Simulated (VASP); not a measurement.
# BaZrO3 (Pm-3m) in VASP: a series of runs

One crystal, BaZrO3, is run at these levels: PBE; tasks: single point, relaxation of cell and atoms.

Everything below comes from runs of VASP 6.6.1. Logs are shortened: lines on timing, memory, paths and dates and some standing lists are left out, and cuts for length are marked.

## (1) The crystal as given

Symmetry: Pm-3m, No. 221, cubic system. Conventional cell: a = 4.227 Å, b = 4.227 Å, c = 4.227 Å, α = 90.00°, β = 90.00°, γ = 90.00°. Ba (site symmetry m-3m) has 12 O at 2.99 Å as nearest neighbours. Zr (site symmetry m-3m) has 6 O at 2.11 Å as nearest neighbours. O (site symmetry 4/mmm) is surrounded by 2 Zr at 2.11 Å.

## (2) Single point, PBE

INCAR

```
  PREC = Accurate
  ENCUT = 520
  EDIFF = 1E-6
  ISMEAR = 0
  SIGMA = 0.02
  LREAL = F
  LASPH = T
  NELM = 100
  ALGO = Normal
  ISIF = 2
  LWAVE = F
  LCHARG = F
  GGA = PE
  NBANDS = 28
```

KPOINTS

```
Automatic mesh
0
Gamma
  6 6 6
```

POSCAR

```
BaZrO3
1.0
    4.2272021956      0.0000000000      0.0000000000
    0.0000000000      4.2272021956      0.0000000000
    0.0000000000      0.0000000000      4.2272021956
Ba Zr O
1 1 3
Direct
    0.5000000000      0.5000000000      0.5000000000
    0.0000000000      0.0000000000      0.0000000000
    0.5000000000      0.0000000000      0.0000000000
    0.0000000000      0.5000000000      0.0000000000
    0.0000000000      0.0000000000      0.5000000000
```

Potentials or basis: VASP PAW PBE potentials, release 64 (Ba_sv, Zr_sv, O).

The run is started by

```sh
cat potpaw_PBE.64/Ba_sv/POTCAR potpaw_PBE.64/Zr_sv/POTCAR potpaw_PBE.64/O/POTCAR > POTCAR
mpirun -np 1 vasp_std > vasp.out
```

OUTCAR:

```text
PREC = Accurate
   ENCUT = 520
   EDIFF = 1E-6
   ISMEAR = 0
   LREAL = F
   LASPH = T
   NELM = 100
   ISIF = 2
   GGA = PE

 ion  position               nearest neighbor table
   1  0.500  0.500  0.500-   3 2.99   4 2.99   5 2.99   3 2.99   4 2.99   3 2.99   5 2.99   3 2.99
                             4 2.99   5 2.99   4 2.99   5 2.99   2 3.66   2 3.66   2 3.66   2 3.66
   2  0.000  0.000  0.000-   3 2.11   4 2.11   5 2.11   5 2.11   4 2.11   3 2.11   1 3.66   1 3.66
                             1 3.66   1 3.66   1 3.66   1 3.66   1 3.66   1 3.66
   3  0.500  0.000  0.000-   2 2.11   2 2.11   1 2.99   1 2.99   1 2.99   1 2.99
   4  0.000  0.500  0.000-   2 2.11   2 2.11   1 2.99   1 2.99   1 2.99   1 2.99
   5  0.000  0.000  0.500-   2 2.11   2 2.11   1 2.99   1 2.99   1 2.99   1 2.99

  LATTYP: Found a simple cubic cell.
 ALAT       =     4.2272021956

  Lattice vectors:

 A1 = (   4.2272021956,   0.0000000000,   0.0000000000)
 A2 = (   0.0000000000,   4.2272021956,   0.0000000000)
 A3 = (   0.0000000000,   0.0000000000,   4.2272021956)

Analysis of symmetry for initial positions (statically):
=====================================================================
 Subroutine PRICEL returns:
 Original cell was already a primitive cell.

 Routine SETGRP: Setting up the symmetry group for a
 simple cubic supercell.

 Subroutine GETGRP returns: Found 48 space group operations
 (whereof 48 operations were pure point group operations)
 out of a pool of 48 trial point group operations.

The static configuration has the point symmetry O_h .

Analysis of symmetry for dynamics (positions and initial velocities):
=====================================================================
 Subroutine PRICEL returns:
 Original cell was already a primitive cell.

 Routine SETGRP: Setting up the symmetry group for a
 simple cubic supercell.

 Subroutine GETGRP returns: Found 48 space group operations
 (whereof 48 operations were pure point group operations)
 out of a pool of 48 trial point group operations.

The dynamic configuration has the point symmetry O_h .

 Subroutine INISYM returns: Found 48 space group operations
 (whereof 48 operations are pure point group operations),
 and found     1 'primitive' translations

----------------------------------------------------------------------------------------

                                     Primitive cell

  volume of cell :      75.5369

  direct lattice vectors                    reciprocal lattice vectors
     4.227202196  0.000000000  0.000000000     0.236563087  0.000000000  0.000000000
     0.000000000  4.227202196  0.000000000     0.000000000  0.236563087  0.000000000
     0.000000000  0.000000000  4.227202196     0.000000000  0.000000000  0.236563087

  length of vectors
     4.227202196  4.227202196  4.227202196     0.236563087  0.236563087  0.236563087

  position of ions in fractional coordinates (direct lattice)
     0.500000000  0.500000000  0.500000000
     0.000000000  0.000000000  0.000000000
     0.500000000  0.000000000  0.000000000
     0.000000000  0.500000000  0.000000000
     0.000000000  0.000000000  0.500000000

  ion indices of the primitive-cell ions
   primitive index   ion index
                 1           1
                 2           2
                 3           3
                 4           4
                 5           5

----------------------------------------------------------------------------------------

 KPOINTS: Automatic mesh

Automatic generation of k-mesh.
 Grid dimensions read from file:
 generate k-points for:    6    6    6

 Generating k-lattice:

  Cartesian coordinates                     Fractional coordinates (reciprocal lattice)
     0.039427181  0.000000000  0.000000000     0.166666667  0.000000000  0.000000000
     0.000000000  0.039427181  0.000000000     0.000000000  0.166666667  0.000000000
     0.000000000  0.000000000  0.039427181     0.000000000  0.000000000  0.166666667

  Length of vectors
     0.039427181  0.039427181  0.039427181

  Shift w.r.t. Gamma in fractional coordinates (k-lattice)
     0.000000000  0.000000000  0.000000000

 Subroutine IBZKPT returns following result:
 ===========================================

 Found     20 irreducible k-points:

 Following reciprocal coordinates:
            Coordinates               Weight
  0.000000  0.000000  0.000000      1.000000
  0.166667  0.000000  0.000000      6.000000
  0.333333  0.000000  0.000000      6.000000
  0.500000  0.000000  0.000000      3.000000
  0.166667  0.166667  0.000000     12.000000
  0.333333  0.166667  0.000000     24.000000
[... 12 lines left out ...]
  0.500000  0.500000  0.333333      6.000000
  0.500000  0.500000  0.500000      1.000000
   k-points           NKPTS =     20   k-points in BZ     NKDIM =     20   number of bands    NBANDS=     28
   number of dos      NEDOS =    301   number of ions     NIONS =      5
   total plane-waves  NPLWV =  32768
   dimension x,y,z NGX =    32 NGY =   32 NGZ =   32
   dimension x,y,z NGXF=    64 NGYF=   64 NGZF=   64
   ions per type =               1   1   3
   NGX,Y,Z   is equivalent  to a cutoff of  12.58, 12.58, 12.58 a.u.
   NGXF,Y,Z  is equivalent  to a cutoff of  25.17, 25.17, 25.17 a.u.
 SYSTEM =  unknown system
   PREC   = accura    normal or accurate (medium, high low for compatibility)
   ISTART =      0    job   : 0-new  1-cont  2-samecut
   ICHARG =      2    charge: 1-file 2-atom 10-const
   ISPIN  =      1    spin polarized calculation?
   LNONCOLLINEAR =      F non collinear calculations
   LSORBIT =      F    spin-orbit coupling
   LASPH  =      T    aspherical Exc in radial PAW
   ENCUT  =  520.0 eV  38.22 Ry    6.18 a.u.   7.86  7.86  7.86*2*pi/ulx,y,z
   NELM   =    100;   NELMIN=  2; NELMDL= -5     # of ELM steps
   EDIFF  = 0.1E-05   stopping-criterion for ELM
   LREAL  =      F    real-space projection
   EDIFFG = 0.1E-04   stopping-criterion for IOM
   NSW    =      0    number of steps for IOM
   IBRION =     -1    ionic relax: 0-MD 1-quasi-New 2-CG
   NFREE  =      0    steps in history (QN), initial steepest desc. (CG)
   ISIF   =      2    stress and relaxation
   ISYM   =      2    0-nonsym 1-usesym 2-fastsym
   POTIM  = 0.5000    time-step for ionic-motion
   TEBEG  =    0.0;   TEEND  =   0.0 temperature during run
   PSTRESS=    0.0 pullay stress
   NELECT =      40.0000    total number of electrons
   NUPDOWN=      -1.0000    fix difference up-down
   EMIN   =  10.00;   EMAX   =-10.00  energy-range for DOS
   EFERMI =   0.00;   METHOD = LEGACY
   ISMEAR =     0;   SIGMA  =   0.02  broadening in eV -4-tet -1-fermi 0-gaus
   EFERMI_NEDOS =   21; number of points for ismear=-14 and -15
   IALGO  =     38    algorithm
   IMIX   =      4    mixing-type and parameters
     AMIX     =   0.40;   BMIX     =  1.00
     AMIX_MAG =   1.60;   BMIX_MAG =  1.00
  volume/ion in A,a.u.               =      15.11       101.95
  Fermi-wavevector in a.u.,A,eV,Ry     =   1.324469  2.502884 23.867588  1.754218
  Thomas-Fermi vector in A             =   2.454001
   LORBIT       =      0    0 simple, 1 ext, 2 COOP (PROOUT), +10 PAW based schemes
   GGA     = PE    functional components
   LHFCALC =     F    Hartree Fock is set to
   AEXX    =    0.0000 exact exchange contribution
   IVDW    =     0    specifies the selected vdW correction
   LEPSILON=     F    determine dielectric tensor
   LRPA    =     F    only Hartree local field effects (RPA)
 non-spin polarized calculation
 Gauss-broadening in eV      SIGMA  =   0.02
  energy-cutoff  :      520.00
  volume of cell :       75.54
 maximum number of plane-waves:      2054
 NGX is ok and might be reduce to    32
   NGX = 15   NGY = 15   NGZ = 15

 number of electron      39.9999986 magnetization

 Free energy of the ion-electron system (eV)
  ---------------------------------------------------
  ext. energy  EPLUGINS =         0.00000000
  ---------------------------------------------------
  free energy    TOTEN  =       -41.72345924 eV

  energy without entropy =      -41.72345924  energy(sigma->0) =      -41.72345924

 E-fermi :   3.7998     XC(G=0): -10.6426

 val. band max:        3.6087633242   @ k =   0.5000   0.5000   0.5000
 cond. band min:       6.7410716338   @ k =   0.0000   0.0000   0.0000
 fundamental gap:      3.1323083096
 Fermi energy:         3.7998062142

 k-point     1 :       0.0000    0.0000    0.0000
  band No.  band energies     occupation
      1     -43.5702      2.00000
      2     -21.7869      2.00000
      3     -21.6973      2.00000
      4     -21.6973      2.00000
      5     -21.6973      2.00000
      6     -12.7182      2.00000
[... 20 lines left out ...]
     27      10.7880      0.00000
     28      10.7880      0.00000

 k-point     2 :       0.1667    0.0000    0.0000
  band No.  band energies     occupation
      1     -43.5694      2.00000
      2     -21.8696      2.00000
      3     -21.6958      2.00000
      4     -21.6958      2.00000
      5     -21.6576      2.00000
      6     -12.7179      2.00000
[... 20 lines left out ...]
     27      10.7885      0.00000
     28      11.6078      0.00000

 k-point     3 :       0.3333    0.0000    0.0000
  band No.  band energies     occupation
      1     -43.5680      2.00000
      2     -21.9926      2.00000
      3     -21.6928      2.00000
      4     -21.6928      2.00000
      5     -21.6164      2.00000
      6     -12.8064      2.00000
[... 20 lines left out ...]
     27      11.0944      0.00000
     28      11.1897      0.00000

 k-point     4 :       0.5000    0.0000    0.0000
  band No.  band energies     occupation
      1     -43.5673      2.00000
      2     -22.0479      2.00000
      3     -21.6913      2.00000
      4     -21.6913      2.00000
      5     -21.6002      2.00000
      6     -12.8590      2.00000
[... 454 lines left out ...]
     27      11.7155      0.00000
     28      12.3857      0.00000

 k-point    19 :       0.5000    0.5000    0.3333
  band No.  band energies     occupation
      1     -43.5623      2.00000
      2     -21.9055      2.00000
      3     -21.9055      2.00000
      4     -21.8510      2.00000
      5     -21.6810      2.00000
      6     -11.8352      2.00000
[... 20 lines left out ...]
     27      11.9700      0.00000
     28      12.7010      0.00000

 k-point    20 :       0.5000    0.5000    0.5000
  band No.  band energies     occupation
      1     -43.5616      2.00000
      2     -21.9034      2.00000
      3     -21.9034      2.00000
      4     -21.9034      2.00000
      5     -21.6729      2.00000
      6     -11.5766      2.00000
[... 20 lines left out ...]
     27      12.5850      0.00000
     28      12.5850      0.00000

------------------------ aborting loop because EDIFF is reached ----------------------------------------

  FORCE on cell =-STRESS in cart. coord.  units (eV):
  Direction    XX          YY          ZZ          XY          YZ          ZX
  --------------------------------------------------------------------------------------
  -------------------------------------------------------------------------------------
  Total        0.4427565      0.4427565      0.4427565      0.0000000      0.0000000     -0.0000000
  in kB        9.3911008      9.3911008      9.3911008      0.0000000      0.0000000     -0.0000000
  external PRESSURE =       9.3911008 kB  Pullay stress =       0.0000000 kB

 VOLUME and BASIS-vectors are now :
 -----------------------------------------------------------------------------
  energy-cutoff  :      520.00
  volume of cell :       75.54
      direct lattice vectors                 reciprocal lattice vectors
     4.227202196  0.000000000  0.000000000     0.236563087  0.000000000  0.000000000
     0.000000000  4.227202196  0.000000000     0.000000000  0.236563087  0.000000000
     0.000000000  0.000000000  4.227202196     0.000000000  0.000000000  0.236563087

 POSITION                                       TOTAL-FORCE (eV/Angst)
 -----------------------------------------------------------------------------------
      2.11360      2.11360      2.11360         0.000000      0.000000      0.000000
      0.00000      0.00000      0.00000         0.000000      0.000000      0.000000
      2.11360      0.00000      0.00000         0.000000      0.000000      0.000000
      0.00000      2.11360      0.00000         0.000000      0.000000      0.000000
      0.00000      0.00000      2.11360         0.000000      0.000000      0.000000
 -----------------------------------------------------------------------------------
    total drift:                                0.000000      0.000000     -0.000000

  FREE ENERGIE OF THE ION-ELECTRON SYSTEM (eV)
  ---------------------------------------------------
  free  energy   TOTEN  =       -41.7234592385 eV

  energy  without entropy=      -41.7234592385  energy(sigma->0) =      -41.72345924
```

It took 16 s on 1 thread of Intel Xeon 6975P-C (Granite Rapids), shared host; peak memory 0.2 GiB.

Results:

| Item | Value |
| --- | --- |
| Free energy | -41.7235 eV |
| Pressure | 0.9 GPa |
| Band gap on the k mesh | 3.13 eV, indirect (least direct gap 3.38 eV) |

Caveat: spin-orbit coupling is left out, which moves the levels of the heavy elements. A k mesh can miss the band edges.

## (3) Relaxation of cell and atoms, PBE

This run uses another cell than the first one, of 14.87 Å³/atom, 0.984 times its volume.

INCAR

```
PREC = Accurate
ENCUT = 600
EDIFF = 1E-7
ISMEAR = 0
SIGMA = 0.02
LREAL = F
LASPH = T
NELM = 100
ALGO = Fast
ISIF = 3
LWAVE = F
LCHARG = F
GGA = PE
IBRION = 2
NSW = 100
EDIFFG = -0.005
```

KPOINTS

```
regular mesh
0
Gamma
  6 6 6
```

POSCAR: that of step 2 with these lines changed.

```diff
@@ -2,5 +2,5 @@
 1.0
-    4.2272021956      0.0000000000      0.0000000000
-    0.0000000000      4.2272021956      0.0000000000
-    0.0000000000      0.0000000000      4.2272021956
+    4.2052011123      0.0000000000      0.0000000000
+    0.0000000000      4.2052011123      0.0000000000
+    0.0000000000      0.0000000000      4.2052011123
 Ba Zr O
```

Potentials or basis: VASP PAW PBE potentials, release 64 (Ba_sv, Zr_sv, O).

The run is started by

```sh
cat potpaw_PBE.64/Ba_sv/POTCAR potpaw_PBE.64/Zr_sv/POTCAR potpaw_PBE.64/O/POTCAR > POTCAR
mpirun -np 1 vasp_std > vasp.out
```

Run time: 2.9 min. Hardware: 1 thread of Intel Xeon 6975P-C (Granite Rapids), shared host; peak memory 0.25 GiB.

Results (log left out):

```yaml
Free_energy: -41.7298 eV
Relaxed_volume: 15.19 Å³/atom
Relaxed_cell: a = 4.235 Å, b = 4.235 Å, c = 4.235 Å, α = 90.00°, β = 90.00°, γ = 90.00°
Space_group_after_relaxing_to_0.05_Å: Pm-3m (No. 221)
Energy_gained_by_relaxing: 3.2 meV/atom
Ionic_steps: 3
Pressure_after_relaxing: 0.0 GPa
Band_gap_on_the_k_mesh: 3.12 eV, indirect (least direct gap 3.38 eV)
```

The path:
| step | energy change (eV) | largest force (eV/Å) | pressure (GPa) | volume (Å³) |
| --- | --- | --- | --- | --- |
| 1 | 0.0000 | 0.0000 | 3.25 | 74.36 |
| 2 | 0.0015 | 0.0000 | -3.17 | 77.66 |
| 3 | -0.0159 | 0.0000 | -0.02 | 75.95 |

Final structure:
```
CELL_PARAMETERS angstrom
4.23492 0.00000 0.00000
0.00000 4.23492 0.00000
0.00000 0.00000 4.23492
ATOMIC_POSITIONS crystal
Ba 0.50000 0.50000 0.50000
Zr 0.00000 0.00000 0.00000
O 0.50000 0.00000 0.00000
O 0.00000 0.50000 0.00000
O 0.00000 0.00000 0.50000
```

Levels at points of the mesh, in eV from the valence-band top:
```tsv
k point	band 18	band 19	band 20	band 21	band 22	band 23
(0.00, 0.00, 0.00)	-0.26	-0.26	-0.26	3.12	3.12	3.12
(0.50, 0.00, 0.00)	-1.60	-0.49	-0.49	3.54	5.51	5.51
(0.50, 0.50, 0.00)	-0.93	-0.86	-0.07	5.48	5.48	6.31
(0.50, 0.50, 0.50)	0.00	0.00	0.00	5.86	5.86	5.86
```

Caveat: spin-orbit coupling is left out, which moves the levels of the heavy elements. PBE gaps usually lie below the measured ones, often by a third to a half.

[end of part 1 of 2]
